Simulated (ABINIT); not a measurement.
Crystal: TiCo3.

```xyz
4
Lattice="3.5710 0.0000 0.0000 0.0000 3.5710 0.0000 0.0000 0.0000 3.5710" Properties=species:S:1:pos:R:3 pbc="T T T"
Co    1.7855    1.7855    0.0000
Co    1.7855    0.0000    1.7855
Co    0.0000    1.7855    1.7855
Ti    0.0000    0.0000    0.0000
```

Base run:

| Item | Value |
| --- | --- |
| Program | ABINIT 10.8.3 (patched build) |
| Functional | PBE |
| Potentials or basis | SG15 NC PBE v1.2 |
| Cutoff | 816 eV |
| k mesh | 5 × 5 × 5 |
| Occupations | fermi-dirac, width 0.05 eV |
| Spin | collinear spin, ferromagnetic start |
| Starting moments | [2.0, 2.0, 2.0, 1.0] μB |

Its results: band gap on the k mesh none (metal or under the smearing width); pressure 6.3 GPa; net moment 2.42 μB per cell; site moments Co +1.06; Ti -0.40 μB.

Problem. The run is repeated on the same cell with these changes: potentials or basis from SG15 NC PBE v1.2 to PseudoDojo NC SR PBE v0.4 stringent; cutoff from 816 eV to 1415 eV. What comes out?

Solution. Band gap on the k mesh none (metal or under the smearing width); pressure 5.3 GPa; net moment 2.35 μB per cell; site moments Co +1.02; Ti -0.37 μB.

Caveats: small starting moments can end in a higher magnetic state in this program.

Timing: of two timed runs behind this (PBE single point; inputs of 4 atoms), the shorter needed 1.8 min of wall time and the longer 5.1 min, on one thread of Arm Neoverse V1. Launch command: `abinit run.abi > log 2>&1`. The hosts were shared with other jobs.
